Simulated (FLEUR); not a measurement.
SmC2 in FLEUR: convergence with Kmax

SmC2:

```
Sm C
1.0
    -1.88658    1.88658    3.18045
     1.88658   -1.88658    3.18045
     1.88658    1.88658   -3.18045
Sm C
1 2
Direct
  0.00000 0.00000 0.00000
  0.39847 0.39847 0.00000
  0.60153 0.60153 0.00000
```

The cell comes from a database or a generator and needn't be the stable form of this composition.

```yaml
Program: FLEUR MaX-R8.1 (later development tree)
Task: convergence study
Functional: LDA
Potentials_or_basis: all-electron
Basis: FLAPW
Kmax: 2.6 1/bohr
k_mesh: 8 × 8 × 8
Occupations: fermi-dirac, width 0.05 eV
Spin: collinear spin, ferromagnetic start
Starting_moments: "[5.001, 0.0, 0.0] μB"
```

These are the settings of the first run; the series varies Kmax, with any setting tied to it.

Hardware: 1 thread of Arm Neoverse V1, with other jobs on the host.

```tsv
Kmax	energy less the tightest run, at zero smearing (meV/atom)	largest force (eV/Å)	largest site moment (μB)	SCF cycles	CPU time (s)	peak memory (GiB)
2.6	4303.58	7.832	5.37	34	280	0.11
3	2169.92	1.058	5.41	35	310	0.11
3.4	1094.63	0.776	5.43	35	350	0.11
3.8	490.45	0.850	5.44	38	450	0.12
4.2	163.82	0.736	5.44	38	550	0.12
4.6	0.00	0.775	5.44	35	680	0.12
5	timed out after 750 s	-	-	-	-	-
5.5	timed out after 750 s	-	-	-	-	-
```

Against the tightest run, the largest site moment stays within 0.02 μB from 3.4 on. Not settled before the last step: the energy (to 1 meV/atom), the largest force (to 0.005 eV/Å). The tightest run that finished is the yardstick and may itself not be fully converged.

Caveat, for the tightest run too: the magnetic or orbital state may not be the lowest; the plane-wave cutoff is short for the small spheres of the light atoms, so energies, forces and moduli aren't converged. The state reached can hang on the start; a lower one may exist.
